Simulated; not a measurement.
The system is Ta2O5.

```
CELL_PARAMETERS angstrom
3.40078 0.00000 0.00000
-0.00806 3.86025 0.00000
-0.69986 -0.10829 8.18171
ATOMIC_POSITIONS crystal
Ta 0.51129 0.99623 0.53826
Ta 0.90726 0.00856 0.98015
O 0.58029 0.00034 0.77399
O 0.98289 0.98619 0.43012
O 0.47247 0.00858 0.10143
O 0.49368 0.49348 0.54791
O 0.99212 0.50661 0.95813
```

The cell comes from a database or a generator and needn't be the stable form of this composition.

- Program: an electronic-structure code
- Task: relaxation of cell and atoms
- Functional: PBEsol
- Dispersion: D4
- Potentials or basis: built-in PAW
- Cutoff: 420 eV (not typed: the program's choice for these potentials)
- k mesh: 8 × 7 × 4
- Occupations: fermi-dirac, width 0.05 eV
- Spin: no spin polarisation

At the start: volume 15.34 Å³/atom.

Question: Where does the relaxation end?

Answer: It ends after 22 steps and the volume is 13.70 Å³/atom (-10.7 %); space group Cmmm (No. 65, to 0.05 Å).

Step by step:
| step | energy change (eV) | largest force (eV/Å) | volume (Å³) |
| --- | --- | --- | --- |
| 1 | 0.0000 | 0.4463 | 107.41 |
| 2 | -0.1256 | 0.2116 | 99.97 |
| 3 | -0.1458 | 0.1451 | 99.38 |
| 4 | -0.2488 | 0.4161 | 96.88 |
| 5 | -0.5155 | 1.1764 | 93.83 |
| 6 | -0.9533 | 0.7609 | 93.30 |
| 7 | -1.0472 | 0.3903 | 94.06 |
| 8 | -1.0945 | 0.4136 | 94.54 |
| 9 | -1.1340 | 0.0629 | 95.15 |
| 10 | -1.1425 | 0.0639 | 95.52 |
| 11 | -1.1432 | 0.0208 | 95.42 |
| 12 | -1.1433 | 0.0012 | 95.43 |
| 13 | -1.2163 | 0.0054 | 95.43 |
| 14 | -1.2252 | 0.1148 | 95.82 |
| 15 | -1.2269 | 0.0211 | 95.83 |
| 16 | -1.2265 | 0.0060 | 95.93 |
| 17 | -1.2268 | 0.0051 | 95.87 |
| 18 | -1.2300 | 0.0049 | 95.87 |
| 19 | -1.2302 | 0.0178 | 95.90 |
| 20 | -1.2302 | 0.0152 | 95.89 |
| 21 | -1.2302 | 0.0024 | 95.91 |
| 22 | -1.2304 | 0.0024 | 95.91 |

Final structure:
```
Ta O
1.0
     3.82210    0.00514   -0.26834
    -0.00323    3.85419    0.02818
    -1.43232   -0.05081    6.61066
Ta O
2 5
Direct
  0.55913 0.99910 0.46933
  0.85251 0.00091 0.05351
  0.70612 0.00000 0.76143
  0.01961 0.99995 0.39115
  0.39178 0.00005 0.13171
  0.55285 0.49971 0.46225
  0.85800 0.50029 0.06064
```

Caveat: the plane-wave basis is chosen anew once the cell has moved, so the energies of steps on either side of that aren't comparable; the pressure holds a Pulay correction of +0.7 GPa for the finite cutoff; the PAW data sets come from PBE, with cores solved anew for the run's functional, which leaves a small shift of forces and pressure.

Time and hardware: the PBEsol+D4 cell relaxation behind this (7 atoms in its input) took 5.4 min on 4 threads of Arm Neoverse V1, with a peak memory of 0.65 GiB. Command: `dft run input.yaml --threads 4 --pin off --max-ram 11264MiB --backend cpu --events-out ev --progress --plain --runs-dir out`. The host was shared with other jobs. The program was a development build.
